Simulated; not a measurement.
# EuS (Fm-3m): scan of the Hubbard U from a Python script

What does the Hubbard U change in EuS (Fm-3m)? Aim: a scan of the Hubbard U, for EuS (Fm-3m), run from a script.

The COD entry's cell or inner coordinates are ideal or old and differ from later refinements, so a difference from it is no clean test against experiment.

All numbers are computed with an electronic-structure code, driven from Python. Level of theory: DFT PBE+U, plane waves, PAW.

## 1. The structure

It takes space group Fm-3m (No. 225, cubic). Conventional cell: a = 5.957 Å, b = 5.957 Å, c = 5.957 Å, α = 90.00°, β = 90.00°, γ = 90.00°. Eu (site symmetry m-3m) has 6 S at 2.98 Å as nearest neighbours. Around S (site symmetry m-3m) lie 6 Eu at 2.98 Å.

The script holds or builds the structure itself.

## 2. The script

Contents of run_plus_u.py:

```python
"""How the states of EuS follow the Hubbard U."""

import warnings

import dft as az
import numpy as np
from tabulate import tabulate

FUNCTIONAL = "pbe"
CUTOFF = 510
SIGMA = 0.1


def count_gap(report):
    # lowest empty less highest filled band, counting bands; zero where they overlap
    return max(report.get("gap_by_band_count_ev") or 0.0, 0.0)

warnings.simplefilter("ignore", az.DeckWarning)

structure = (
    az.Lattice.of((0.0, 2.9785, 2.9785), (2.9785, 0.0, 2.9785), (2.9785, 2.9785, 0.0))
    .atom("Eu", (0.0, 0.0, 0.0))
    .atom("S", (0.5, 0.5, 0.5))
    .moments(Eu=4.9)
)

calculation = (
    structure.calculation()
    .functional(FUNCTIONAL)
    .basis(CUTOFF)
    .kpoints(8)
    .occupations(az.OccupationsMethod.FERMI_DIRAC, width=SIGMA)
    .spin("collinear")
    .band_table()
)
rows = []
for u in [0.0, 1.5, 3.0, 4.5, 6.0]:
    report = calculation.hubbard("Eu", "f", u_eff=u).run(threads=1).report
    shell = report["hubbard"]["n_scf"]
    rows.append((u, count_gap(report), sum(shell) / len(shell), max(abs(m) for m in report["site_moments_mub"]), report["n_iterations"]))
print(tabulate(rows, headers=["U_eff eV", "gap by band count eV", "Eu f occupation (projector)", "largest moment muB", "iterations"], floatfmt=".4f", tablefmt="simple"))
```

## 3. What the engine is handed

The package turns the script's settings into the engine's input (first run):

```yaml
crystal:
  lattice:
    - [0.0, 2.9785, 2.9785]
    - [2.9785, 0.0, 2.9785]
    - [2.9785, 2.9785, 0.0]
  atoms:
    - { symbol: Eu, position: [0.0, 0.0, 0.0] }
    - { symbol: S, position: [0.5, 0.5, 0.5] }
basis:
  ecutwfc: 510.0
kpoints:
  mp_grid:
    grid: [8, 8, 8]
hamiltonian:
  xc: pbe
  hubbard:
    - { species: Eu, l: f, u_eff: 0.0 }
magnetization:
  spin_polarized: true
  per_species:
    Eu: 4.9
scf:
  occupations:
    method: fermi_dirac
    width: 0.1
output:
  eigenvalues: true
```

## 4. Launch

On the command line:

```
python run_plus_u.py
```

The log of the run:

```text
  U_eff eV    gap by band count eV    Eu f occupation (projector)    largest moment muB    iterations
----------  ----------------------  -----------------------------  --------------------  ------------
    0.0000                  0.0000                         6.8379                6.7458            13
    1.5000                  0.0000                         6.9028                6.7977            17
    3.0000                  0.0000                         6.9470                6.8319            28
    4.5000                  0.3267                         6.9722                6.8525            41
    6.0000                  0.7033                         6.9834                6.8640            39
```

Run time: 4.2 min. Hardware: 1 thread of Intel Xeon Platinum 8488C (Sapphire Rapids), shared host; peak memory 0.55 GiB.

## 5. What changed from run to run

The engine's inputs for some of the other runs:

Run 2, against run 1:

```diff
@@ -17 +17 @@
-    - { species: Eu, l: f, u_eff: 0.0 }
+    - { species: Eu, l: f, u_eff: 1.5 }
```

Run 3, against run 1:

```diff
@@ -17 +17 @@
-    - { species: Eu, l: f, u_eff: 0.0 }
+    - { species: Eu, l: f, u_eff: 3.0 }
```

Run 4, against run 1:

```diff
@@ -17 +17 @@
-    - { species: Eu, l: f, u_eff: 0.0 }
+    - { species: Eu, l: f, u_eff: 4.5 }
```

A comment line of the script is reworded here; the code is as run.

## 6. What each run gave

The 5 runs, in the order started:

| run | U (eV) | energy (eV/atom) | moment (μB/cell) | SCF cycles | CPU time (s) |
| --- | --- | --- | --- | --- | --- |
| 1 | 0.0 | -4836.4574 | 6.96 | 13 | 7.8 |
| 2 | 1.5 | -4836.3934 | 6.99 | 17 | 9.8 |
| 3 | 3.0 | -4836.3521 | 7.00 | 28 | 62 |
| 4 | 4.5 | -4836.3255 | 7.00 | 41 | 82 |
| 5 | 6.0 | -4836.3068 | 7.00 | 39 | 87 |

Energies are free energies F = E - TS of the smeared occupations. Totals under unlike functionals or potentials can't be compared directly.

## 7. Summary of results

| quantity | value |
| --- | --- |
| runs compared | 5 |

In words: From U = 0 to 6 eV the largest site moment goes from 6.75 to 6.86 μB. What to keep in mind:
- Open f shells: with a Hubbard U, without spin-orbit coupling; the state reached hangs on the start and needn't be the lowest.
- Of the deposited cell: the entry's cell lengths or inner coordinates differ somewhat from later room-temperature determinations.
- Shell occupations and the effect of U depend on the projectors; a run with no .spin step is spin-unpolarised, and each U may end in a state that isn't the lowest.
